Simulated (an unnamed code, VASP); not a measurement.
# Cross-check of B27P27H (start site: H_i (bond centre, by P)) between VASP and the unnamed code

Wanted: the spread between two codes on one cell, functional and k mesh. Of the first pair: The structure shown is the start of the unnamed-code relaxation below; VASP solves that cell, so the two are compared at the walk's first step.

Program: the unnamed code. Level of theory: plane waves, with VASP 6.6.1 beside it; r2SCAN. Results are calculated unless marked as measured.

**1. The structure**

The cell holds 55 atoms: 27 B, 27 P and 1 H. Cell: a = 9.623 Å, b = 9.623 Å, c = 9.623 Å, α = 60.0°, β = 60.0°, γ = 60.0°. It derives from BP (BP (F-43m)). Nearest the centre at fractional (0.292, 0.625, 0.625): H55 at 0.05 Å, B18 at 1.02 Å, P32 at 1.03 Å, P41 at 2.43 Å, B9 at 2.47 Å, P33 at 2.50 Å, B15 at 2.50 Å, B17 at 2.51 Å. The cell carries charge −1.

As a file:

```cif
data_structure
_symmetry_space_group_name_H-M 'P 1'
_symmetry_Int_Tables_number 1
_cell_length_a 9.6234
_cell_length_b 9.6234
_cell_length_c 9.6234
_cell_angle_alpha 60.000
_cell_angle_beta 60.000
_cell_angle_gamma 60.000
_cell_volume 630.20
loop_
_atom_site_label
_atom_site_type_symbol
_atom_site_fract_x
_atom_site_fract_y
_atom_site_fract_z
_atom_site_occupancy
B1 B 0.00611 0.99957 0.99753 1
B2 B 0.00001 0.99406 0.33703 1
B3 B 0.00225 0.99368 0.66927 1
B4 B 0.99409 0.33513 0.00398 1
B5 B 0.00440 0.33087 0.32871 1
B6 B 0.00610 0.33002 0.66624 1
B7 B 0.00150 0.66550 0.99482 1
B8 B 0.00553 0.66597 0.33328 1
B9 B 0.99760 0.66975 0.67071 1
B10 B 0.32989 0.99894 0.00618 1
B11 B 0.33648 0.99409 0.33309 1
B12 B 0.32710 0.00088 0.66922 1
B13 B 0.33247 0.32797 0.00153 1
B14 B 0.33767 0.33591 0.33142 1
B15 B 0.33862 0.32859 0.66770 1
B16 B 0.33013 0.66353 0.00580 1
B17 B 0.32997 0.67074 0.32939 1
B18 B 0.33837 0.66645 0.66717 1
B19 B 0.66938 0.99906 0.00381 1
B20 B 0.67218 0.99674 0.32993 1
B21 B 0.67238 0.99564 0.66513 1
B22 B 0.66263 0.33656 0.99673 1
B23 B 0.67015 0.33472 0.33465 1
B24 B 0.67168 0.32797 0.66674 1
B25 B 0.66634 0.66925 0.99415 1
B26 B 0.66307 0.67260 0.33091 1
B27 B 0.66189 0.66452 0.66899 1
P28 P 0.24976 0.24979 0.25541 1
P29 P 0.24739 0.25585 0.58366 1
P30 P 0.25598 0.24779 0.91301 1
P31 P 0.24684 0.58586 0.25464 1
P32 P 0.24780 0.58268 0.58003 1
P33 P 0.24475 0.58716 0.91970 1
P34 P 0.24443 0.92142 0.25061 1
P35 P 0.24804 0.92258 0.58326 1
P36 P 0.24462 0.92069 0.91933 1
P37 P 0.58653 0.24422 0.25317 1
P38 P 0.57703 0.25228 0.58463 1
P39 P 0.58179 0.24905 0.92279 1
P40 P 0.58206 0.58677 0.24455 1
P41 P 0.57703 0.58493 0.58626 1
P42 P 0.57981 0.58822 0.91309 1
P43 P 0.58000 0.92015 0.24601 1
P44 P 0.58642 0.91148 0.58716 1
P45 P 0.58249 0.92135 0.91822 1
P46 P 0.91117 0.25406 0.24896 1
P47 P 0.91451 0.25135 0.58859 1
P48 P 0.91235 0.25416 0.91374 1
P49 P 0.91042 0.58518 0.25317 1
P50 P 0.92015 0.58068 0.57877 1
P51 P 0.91153 0.58763 0.91500 1
P52 P 0.91740 0.91062 0.25146 1
P53 P 0.91580 0.91269 0.58934 1
P54 P 0.91182 0.91583 0.92212 1
H55 H 0.29626 0.62758 0.62094 1
```

**2. The unnamed code: relaxation, r2SCAN**

The unnamed code runs on its default PAW (the set named soft_2) files.

The two programs are compared at the cell with which this relaxation starts, whose forces are those of its first step.

input.yaml reads:

```yaml
crystal:
  lattice:
    - [0.0, 2.26826757, 2.26826757]
    - [2.26826757, 0.0, 2.26826757]
    - [2.26826757, 2.26826757, 0.0]
  atoms:
    - { symbol: B, position: [0.0, 0.0, 0.0] }
    - { symbol: P, position: [0.75, 0.75, 0.75] }
  supercell: [3, 3, 3]
  defects: [{ interstitial: { symbol: H, position: [0.291667, 0.625, 0.625] } }]
total_charge: -1
basis:
  ecutwfc: 500
  xc_grid: 2
hamiltonian:
  xc: r2scan
kpoints:
  mp_grid: { grid: [2, 2, 2], shift: [0.5, 0.5, 0.5] }
scf:
  occupations: { method: fixed }
  max_iter: 60
output:
  forces: true
  charged_corrections: { epsilon: 9.31, static_epsilon: 9.42 }
relax:
  f_tol: 0.02
  max_steps: 80
  random_displacement: { amplitude: 0.05, seed: 5827 }
checkpoint:
  write: "../qm1.relax.run"
  compress: false
  write_wavefunctions: true
  write_every: 100000
```

On the command line:

```sh
$ dft run input.yaml --threads 4 --pin off --max-ram 7536MiB --backend cpu --events-out ev --progress --plain --runs-dir out
```

Numbers of over 12 decimals in the logs are rounded to 6 here.

The log of the run:

```text
Engine: dft, aarch64-unknown-linux-gnu
Pseudopotentials: kind: paw
Pseudopotential: B, paw, valence charge 3, recommended cutoff 500 eV (meta_gga), B.paw
Pseudopotential: P, paw, valence charge 5, recommended cutoff 500 eV (meta_gga), P.paw
Pseudopotential: H, paw, valence charge 1, recommended cutoff 500 eV (meta_gga), H.paw
Functional definition: r2SCAN
  parameter k0 = 0.174
  parameter k1 = 0.065
  parameter a1 = 4.9479
  exchange = r2scan_x(k0 = k0, k1 = k1, a1 = a1)
  correlation = r2scan_c
Crystal: 55 atoms, lattice volume = 630.197 Å³
Basis set: ecut = 500 eV, 16049 PW (Γ), exchange–correlation on 144×144×144 points (8 copies of the dense FFT grid, shifted against one another)
Bands: 164, of which v1, the nominal top of the filled ones, is band 109 counted from 1 (108 counted from 0)
Symmetry: 1 space group operations
k-points: 4 of 8 (time reversal used)
Non-local potential: B, projectors of the file, l = 0: 2, l = 1: 2, l = 2: 1
Non-local potential: P, projectors of the file, l = 0: 2, l = 1: 2, l = 2: 2
Non-local potential: H, projectors of the file, l = 0: 2, l = 1: 1
PAW form: soft (Blöchl's): semilocal exchange-correlation on the pseudo side does not see the compensation charge
PAW frozen core: B, regenerated for the run's functional (the file was generated under x = pbe(κ = 0.804, μ = 0.219515), c = pbe(β = 0.066725))
PAW frozen core: P, regenerated for the run's functional (the file was generated under x = pbe(κ = 0.804, μ = 0.219515), c = pbe(β = 0.066725))
PAW one-centre angular grid: B, 302 points (default); XC on 160 Gauss nodes
PAW one-centre angular grid: P, 302 points (default); XC on 160 Gauss nodes
PAW one-centre angular grid: H, 302 points (default); XC on 160 Gauss nodes
Initial density: superposition of atomic densities (neutral atoms scaled as one to the charged cell's electrons: chi_scale 0, normalization atom), corrected by the library's trained network
Initial wavefunctions: pseudopotential atomic-orbital guess
Functional: x = r2scan, c = r2scan; τ floored in thin density (d = 2e-4 eV/Å³)
SCF iter   1: F=—  HF=-24745.957473 eV  |F-HF|=—  |Δ(HF+E_count)|=         —  Δρ=9.30e-3  dr2=1.26e0  dr2_τ=3.66e0  ethr=1.77e-3  ⟨swp⟩=6.0  Hψ=2331  notcnv=0  defer=210
preconditioner: auto → Resta (q_TF=auto, 2.286 Å⁻¹)  ε∞=4.6  [insulator: Δε(μ)=0.044 eV  Ē_g=11.565 eV  n_scr=136 (ndim 8)  ℏωp=21.8 eV  f_vac=0.000  ε∞_Penn≈4.6]
SCF iter   2: F=—  HF=-24746.546400 eV  |F-HF|=—  |Δ(HF+E_count)|=   5.89e-1  Δρ=5.25e-3  dr2=2.12e-1  dr2_τ=4.21e-3  ethr=5.78e-4  ⟨swp⟩=3.2  Hψ=1147  notcnv=0  defer=212
SCF iter   3: F=—  HF=-24746.495057 eV  |F-HF|=—  |Δ(HF+E_count)|=   5.13e-2  Δρ=1.38e-3  dr2=8.10e-3  dr2_τ=8.00e-4  ethr=9.72e-5  ⟨swp⟩=3.8  Hψ=924  notcnv=0  defer=212
SCF iter   4: F=—  HF=-24746.496200 eV  |F-HF|=—  |Δ(HF+E_count)|=   1.14e-3  Δρ=3.06e-4  dr2=5.27e-4  dr2_τ=4.07e-5  ethr=3.71e-6  ⟨swp⟩=2.5  Hψ=1102  notcnv=0  defer=212
SCF iter   5: F=—  HF=-24746.496309 eV  |F-HF|=—  |Δ(HF+E_count)|=   1.09e-4  Δρ=6.38e-5  dr2=3.71e-5  dr2_τ=2.30e-6  ethr=2.42e-7  ⟨swp⟩=2.0  Hψ=901  notcnv=0  defer=212
SCF iter   6: F=-24746.496317 eV  HF=-24746.496317 eV  |F-HF|=2.05e-7  |Δ(HF+E_count)|=   8.49e-6  Δρ=1.73e-5  dr2=2.25e-6  dr2_τ=9.49e-8  ethr=4.59e-9  ⟨swp⟩=6.0  Hψ=1998  notcnv=0
SCF 1 converged in 6 iterations: F = -24746.496317 eV  dr2 = 2.25e-6
  greatest PAW one-centre occupation: 0.788 electrons in one spin orbital (limit 2), on the P atom at site 9 (counted from 0), in its partial waves of l = 0
relax step   1: F+E_penalty+E_count = -24746.49631724 eV  Δ(F+E_penalty+E_count) = +0.000e0 eV  max|allowed force component| = 1.339e1 eV/Å  Δτ_max = 0.0000 Å  (6 SCF iters, dr2 threshold 1.00e-5 eV, accepted)
Initial density: handed on by an earlier stage of this run
Initial wavefunctions: those handed on with the density
iter 1 solved again at ethr=1.68e-4 eV; its pass at ethr=3.10e-3 eV (dr2=3.66e-1 eV) is discarded
SCF iter   1: F=—  HF=-24750.459514 eV  |F-HF|=—  |Δ(HF+E_count)|=         —  Δρ=8.77e-3  dr2=3.80e-1  dr2_τ=1.84e-1  ethr=1.68e-4  ⟨swp⟩=2.0  Hψ=2725  notcnv=0  defer=207
preconditioner: auto → Resta (q_TF=auto, 2.286 Å⁻¹)  ε∞=4.6  [insulator: Δε(μ)=0.177 eV  Ē_g=11.502 eV  n_scr=136 (ndim 8)  ℏωp=21.8 eV  f_vac=0.000  ε∞_Penn≈4.6]
SCF iter   2: F=—  HF=-24750.570531 eV  |F-HF|=—  |Δ(HF+E_count)|=   1.11e-1  Δρ=4.95e-3  dr2=9.18e-2  dr2_τ=3.11e-3  ethr=1.68e-4  ⟨swp⟩=2.8  Hψ=889  notcnv=0  defer=212
SCF iter   3: F=—  HF=-24750.572871 eV  |F-HF|=—  |Δ(HF+E_count)|=   2.34e-3  Δρ=6.56e-4  dr2=2.70e-3  dr2_τ=1.61e-4  ethr=4.21e-5  ⟨swp⟩=3.0  Hψ=1105  notcnv=0  defer=212
SCF iter   4: F=—  HF=-24750.573280 eV  |F-HF|=—  |Δ(HF+E_count)|=   4.09e-4  Δρ=1.61e-4  dr2=1.84e-4  dr2_τ=6.29e-6  ethr=1.24e-6  ⟨swp⟩=3.0  Hψ=866  notcnv=0  defer=212
[...]
k-point 2: bands = [... 105 lower, 8.0389, 8.4750, 8.6461, 10.3396, 11.0781, 11.7786, 11.9598, 11.9702, ... 51 higher]
  k-point 3: bands = [... 105 lower, 8.0389, 8.4750, 8.6461, 10.3396, 11.0781, 11.7786, 11.9598, 11.9702, ... 51 higher]
--- Relaxed structure (9 steps of the walk, 9 accepted, 0 SCFs on fresh bases) ---
  F+E_penalty+E_count = -24753.16603584 eV   max|allowed force component| = 1.879e-3 eV/Å
  atoms:
    - { symbol: B, position: [2.2682825313724965e-5, 0.00055754, 0.000941133] }
    - { symbol: P, position: [0.250312, 0.250116, 0.250501] }
    - { symbol: B, position: [-2.791949382635565e-5, 2.0700002904772548e-5, 0.334329] }
    - { symbol: P, position: [0.250096, 0.248006, 0.584449] }
    - { symbol: B, position: [0.000880381, -0.00034961, 0.667490] }
    - { symbol: P, position: [0.250247, 0.250977, 0.916579] }
    - { symbol: B, position: [-2.6814273860226168e-5, 0.333946, 0.000403529] }
    - { symbol: P, position: [0.250094, 0.584068, 0.248385] }
    - { symbol: B, position: [-0.000126198, 0.333847, 0.334231] }
    - { symbol: P, position: [0.221096, 0.555073, 0.555453] }
    - { symbol: B, position: [-0.000596866, 0.333378, 0.668052] }
    - { symbol: P, position: [0.250946, 0.584918, 0.919771] }
    - { symbol: B, position: [0.000881018, 0.667105, 3.245873221158213e-5] }
    - { symbol: P, position: [0.250244, 0.916196, 0.251362] }
    - { symbol: B, position: [-0.000597286, 0.667669, 0.333760] }
    - { symbol: P, position: [0.250944, 0.919390, 0.585306] }
    - { symbol: B, position: [-0.00861559, 0.668291, 0.668673] }
    - { symbol: P, position: [0.250110, 0.916829, 0.917209] }
    - { symbol: B, position: [0.332541, 0.00100886, 0.001393] }
    - { symbol: P, position: [0.582810, 0.250313, 0.250695] }
    - { symbol: B, position: [0.333130, -0.000353393, 0.335240] }
    - { symbol: P, position: [0.582223, 0.250980, 0.584603] }
    - { symbol: B, position: [0.332794, 0.00125809, 0.667151] }
    - { symbol: P, position: [0.583001, 0.250840, 0.917359] }
    - { symbol: B, position: [0.333132, 0.334854, 3.2091340510798094e-5] }
    - { symbol: P, position: [0.582223, 0.584216, 0.251363] }
    - { symbol: B, position: [0.333695, 0.333376, 0.333757] }
    - { symbol: P, position: [0.585419, 0.584916, 0.585304] }
    - { symbol: B, position: [0.334315, 0.325359, 0.668671] }
    - { symbol: P, position: [0.582855, 0.584083, 0.917210] }
    - { symbol: B, position: [0.332794, 0.666767, 0.00163899] }
    - { symbol: P, position: [0.583000, 0.916972, 0.251227] }
    - { symbol: B, position: [0.334315, 0.668288, 0.325737] }
    - { symbol: P, position: [0.582853, 0.916830, 0.584466] }
    - { symbol: B, position: [0.343868, 0.677841, 0.678223] }
    - { symbol: P, position: [0.583044, 0.917016, 0.917401] }
    - { symbol: B, position: [0.666516, 0.000489191, 0.000875671] }
    - { symbol: P, position: [0.916387, 0.250360, 0.250743] }
    - { symbol: B, position: [0.666584, 0.000558124, 0.334378] }
    - { symbol: P, position: [0.916145, 0.250117, 0.584670] }
    - { symbol: B, position: [0.667035, 0.00101009, 0.666898] }
    - { symbol: P, position: [0.916339, 0.250312, 0.917168] }
    - { symbol: B, position: [0.666585, 0.333996, 0.000940452] }
    - { symbol: P, position: [0.916144, 0.584285, 0.250501] }
    - { symbol: B, position: [0.666047, 0.333945, 0.334330] }
    - { symbol: P, position: [0.914028, 0.584071, 0.584453] }
    - { symbol: B, position: [0.665678, 0.334853, 0.667490] }
    - { symbol: P, position: [0.917004, 0.584220, 0.916581] }
    - { symbol: B, position: [0.667036, 0.666513, 0.00139409] }
    - { symbol: P, position: [0.916339, 0.916785, 0.250696] }
    - { symbol: B, position: [0.665675, 0.667102, 0.335240] }
    - { symbol: P, position: [0.917005, 0.916198, 0.584603] }
    - { symbol: B, position: [0.667281, 0.666770, 0.667151] }
    - { symbol: P, position: [0.916867, 0.916973, 0.917359] }
    - { symbol: H, position: [0.293591, 0.627563, 0.627871] }
```

Wall time 3.5 min (4 threads of Arm Neoverse V1, shared host); peak memory 3 GiB.

**3. VASP: single point, r2SCAN, start cell, pair 1**

The same cell, functional and mesh now go to VASP, with its own data sets.

Lines of VASP's logs that name or quote its potential files are left out.

INCAR reads:

```
SYSTEM = B27P27H
PREC = Accurate
ENCUT = 460
EDIFF = 1E-06
NELM = 120
ISMEAR = 0
SIGMA = 0.01
LREAL = Auto
ALGO = Normal
METAGGA = R2SCAN
LASPH = .TRUE.
NELECT = 218
NBANDS = 152
LORBIT = 11
LWAVE = .FALSE.
LCHARG = .FALSE.
ISIF = 2
ISYM = 0
GGA_COMPAT = .FALSE.
EFERMI = MIDGAP
LMIXTAU = .TRUE.
KPAR = 4
```

POSCAR reads:

```
B27P27H
1.0
    0.0000000000      6.8048027042      6.8048027042
    6.8048027042      0.0000000000      6.8048027042
    6.8048027042      6.8048027042      0.0000000000
B P H
27 27 1
Direct
    0.0061128885      0.9995735365      0.9975257181
    0.0000116094      0.9940569915      0.3370337245
    0.0022489998      0.9936762311      0.6692695142
    0.9940901299      0.3351286730      0.0039775584
    0.0043993928      0.3308660218      0.3287148941
    0.0061023812      0.3300215447      0.6662431957
    0.0015038643      0.6654957824      0.9948184390
    0.0055326365      0.6659691246      0.3332826238
    0.9975983139      0.6697506450      0.6707117309
    0.3298909752      0.9989381029      0.0061807817
    0.3364805858      0.9940881460      0.3330857776
    0.3270998583      0.0008798198      0.6692226355
    0.3324681991      0.3279656438      0.0015345779
    0.3376666598      0.3359054038      0.3314225405
    0.3386178998      0.3285874840      0.6677001814
    0.3301329366      0.6635306998      0.0057986251
    0.3299665835      0.6707357580      0.3293869929
    0.3383694723      0.6664545171      0.6671654855
    0.6693836248      0.9990566222      0.0038113522
    0.6721835590      0.9967351735      0.3299316082
    0.6723779070      0.9956420485      0.6651344935
    0.6626292776      0.3365572228      0.9967348796
    0.6701516852      0.3347152150      0.3346476157
    0.6716759763      0.3279657908      0.6667425489
    0.6663408474      0.6692548187      0.9941451646
    0.6630692610      0.6725950331      0.3309059201
    0.6618899468      0.6645185315      0.6689928713
    0.2497575718      0.2497887263      0.2554125484
    0.2473927714      0.2558545891      0.5836643871
    0.2559789866      0.2477913869      0.9130128778
    0.2468404409      0.5858607036      0.2546415488
    0.2478019677      0.5826804497      0.5800329079
    0.2447494913      0.5871601534      0.9196983766
    0.2444318480      0.9214175300      0.2506092497
    0.2480409166      0.9225846469      0.5832634203
    0.2446176726      0.9206919395      0.9193321646
    0.5865273651      0.2442194245      0.2531676633
    0.5770334087      0.2522804223      0.5846280448
    0.5817912248      0.2490474116      0.9227921474
    0.5820579482      0.5867719717      0.2445480894
    0.5770312779      0.5849282004      0.5862578496
    0.5798143857      0.5882200666      0.9130853267
    0.5799962426      0.9201527615      0.2460083081
    0.5864198675      0.9114811655      0.5871550835
    0.5824852934      0.9213475794      0.9182153799
    0.9111652122      0.2540559330      0.2489580629
    0.9145091740      0.2513518135      0.5885933324
    0.9123521680      0.2541635041      0.9137398644
    0.9104197093      0.5851811835      0.2531674429
    0.9201490877      0.5806756157      0.5787701968
    0.9115263542      0.5876271765      0.9149958155
    0.9174034533      0.9106230951      0.2514615889
    0.9158025987      0.9126949406      0.5893412600
    0.9118248933      0.9158266258      0.9221248246
    0.2962642839      0.6275801350      0.6209432049
```

KPOINTS reads:

```
Points of the shifted mesh
8
Reciprocal
 0.2500000000  0.2500000000  0.2500000000 1
 0.2500000000  0.2500000000  0.7500000000 1
 0.2500000000  0.7500000000  0.2500000000 1
 0.2500000000  0.7500000000  0.7500000000 1
 0.7500000000  0.2500000000  0.2500000000 1
 0.7500000000  0.2500000000  0.7500000000 1
 0.7500000000  0.7500000000  0.2500000000 1
 0.7500000000  0.7500000000  0.7500000000 1
```

Potentials, in the order of the species: B, P and H (PBE family, release 64).

On the command line:

```sh
$ mpirun -np 8 vasp_std
```

The log of the run:

```text
[banner, memory and clock lines left out]
running    8 mpi-ranks, on    1 nodes
[...]
|                                                                             |
|           W    W    AA    RRRRR   N    N  II  N    N   GGGG   !!!           |
|           W    W   A  A   R    R  NN   N  II  NN   N  G    G  !!!           |
|           W    W  A    A  R    R  N N  N  II  N N  N  G       !!!           |
|           W WW W  AAAAAA  RRRRR   N  N N  II  N  N N  G  GGG   !            |
|           WW  WW  A    A  R   R   N   NN  II  N   NN  G    G                |
|           W    W  A    A  R    R  N    N  II  N    N   GGGG   !!!           |
|                                                                             |
|     For optimal performance we recommend to set                             |
|       NCORE = 2 up to number-of-cores-per-socket                            |
|     NCORE specifies how many cores store one orbital (NPAR=cpu/NCORE).      |
|     This setting can greatly improve the performance of VASP for DFT.       |
[...]
DAV:   5    -0.504958664968E+03   -0.31538E-01   -0.31453E-01  3024   0.114E+00BRMIX: very serious problems
 the old and the new charge density differ
 old charge density:   217.00000 new  218.00000
BRMIX: very serious problems
 the old and the new charge density differ
 old charge density:   217.00000 new  218.00000
BRMIX: very serious problems
 the old and the new charge density differ
 old charge density:   217.00000 new  218.00000
BRMIX: very serious problems
 the old and the new charge density differ
 old charge density:   217.00000 new  218.00000
    0.428E+01
DAV:   6    -0.474151771375E+03    0.30807E+02   -0.27875E+01  2744   0.112E+01    0.262E+01
DAV:   7    -0.444818021197E+03    0.29334E+02   -0.65099E+00  2976   0.610E+00    0.505E+00
DAV:   8    -0.450248928365E+03   -0.54309E+01   -0.10349E+01  2624   0.773E+00    0.238E+00
DAV:   9    -0.452697063766E+03   -0.24481E+01   -0.14156E+00  2640   0.340E+00    0.137E+00
[...]
DAV:  17    -0.452743357575E+03   -0.48568E-04   -0.52714E-05  2784   0.274E-02    0.981E-03
DAV:  18    -0.452743368098E+03   -0.10523E-04   -0.46860E-06  2912   0.671E-03    0.523E-03
DAV:  19    -0.452743367375E+03    0.72309E-06   -0.10918E-06  1752   0.396E-03
   1 F= -.45274337E+03 E0= -.45274333E+03  d E =-.725378E-04
```

OUTCAR, selected parts (step 3):

```text
  Total       20.8682506     20.6148475     20.9389391      2.4904635     10.4479297      0.2567203
  in kB       53.0542300     52.4099927     53.2339444      6.3316100     26.5622104      0.6526707
  external PRESSURE =      52.8993890 kB  Pullay stress =       0.0000000 kB

 POSITION                                       TOTAL-FORCE (eV/Angst)
 -----------------------------------------------------------------------------------
     13.58987      6.82956      6.84350         1.055373     -0.878529     -1.143835
      9.05781      2.29353      6.76444         0.777442     -0.716851      0.101233
     11.31602      4.56955      6.77707         1.080673     -0.415587      0.139807
      2.30755      6.79165      9.04507        -0.786460     -0.375854      0.701325
      4.48832      2.26678      2.28141         1.348997      0.010835     -0.500095
      6.77938      4.57518      2.28726         0.820891     -0.755455     -0.136871
     11.29811      6.77978      4.53880         1.342103      0.007523     -0.500234
      6.79971      2.30557      4.56944        -0.078419     -0.812997     -1.028373
      9.12158     11.35252     11.34598        -0.694338     -0.042850     -0.255967
      6.83964      2.28690      9.04242        -0.429488     -0.414443      0.699242
      9.03116      4.55627      9.05426         1.222405     -0.474070      0.265459
      4.55991      6.77978      2.23184         0.119801      1.055143      1.095620
      2.24218      2.27282      4.49412         0.869247      0.196566      0.730759
      4.54103      4.55302      4.58352         0.357496      0.183286     -0.534936
[...]
-----------------------------------------------------------------------------------
    total drift:                                0.014318      0.012041      0.018671

  FREE ENERGIE OF THE ION-ELECTRON SYSTEM (eV)
  ---------------------------------------------------
  free  energy   TOTEN  =      -452.7433673753 eV

  energy  without entropy=     -452.7432948375  energy(sigma->0) =     -452.74333111

[... 2 further parts left out ...]
```

The run ends at a pressure of 5.29 GPa, with forces up to 21 eV/Å.

(Continued in part 2 of 2.)

[Lines on the potential files, build, host, timing and source positions are cut from VASP's logs without a mark.]

[Logs are printed without paths, hosts, clocks, repeated set-up lines and the standing remarks that a program may print on its own settings, such as how far it seeks lower states.]

[Hosts, paths, dates, database ids (printed as entryN), source tags and the programs' standing remarks are cut or masked in the printed files.]

[VASP runs that did not converge can be left out without a line of their own.]
